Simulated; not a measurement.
Crystal: KNiF3.

```
CELL_PARAMETERS angstrom
4.00000 0.00000 0.00000
0.00000 4.00000 0.00000
0.00000 0.00000 4.00000
ATOMIC_POSITIONS crystal
Ni 0.50000 0.50000 0.50000
K 0.00000 0.00000 0.00000
F 0.50000 0.00000 0.50000
F 0.00000 0.50000 0.50000
F 0.50000 0.50000 0.00000
```

Base run:

```yaml
Program: an electronic-structure code
Functional: HSE06
Potentials_or_basis: built-in PAW
Cutoff: 420 eV
Density_cutoff: 1680 eV
k_mesh: 6 × 6 × 6
Occupations: fermi-dirac, width 0.05 eV
Spin: collinear spin, ferromagnetic start
Starting_moments: "[1.0, 0.0, 0.0, 0.0, 0.0] μB"
```

Its results: band gap on the k mesh 5.22 eV, indirect (least direct gap 5.49 eV); net moment 2.00 μB per cell; site moments Ni +1.78; K -0.00; F +0.06 μB.

Problem. The run is repeated on the same cell with these changes: functional from HSE06 to PBE0. What comes out?

Solution. Band gap on the k mesh 6.02 eV, indirect (least direct gap 6.28 eV); net moment 2.00 μB per cell; site moments Ni +1.78; K -0.00; F +0.06 μB.

Caveats: the magnetic or orbital state may not be the lowest; a cell with one magnetic atom can't hold antiferromagnetic order, which such compounds often take.

Not every run made on this cell is shown here.

Wall-clock times with 5 atoms in the input: PBE0 band structure, 2.5 min; HSE06 band structure, 2.6 min. They ran on one NVIDIA H100 GPU, with 2 threads of AMD EPYC 7R13 (Zen 3). This isn't a like-for-like benchmark. The hosts were shared, and the program was a development build.
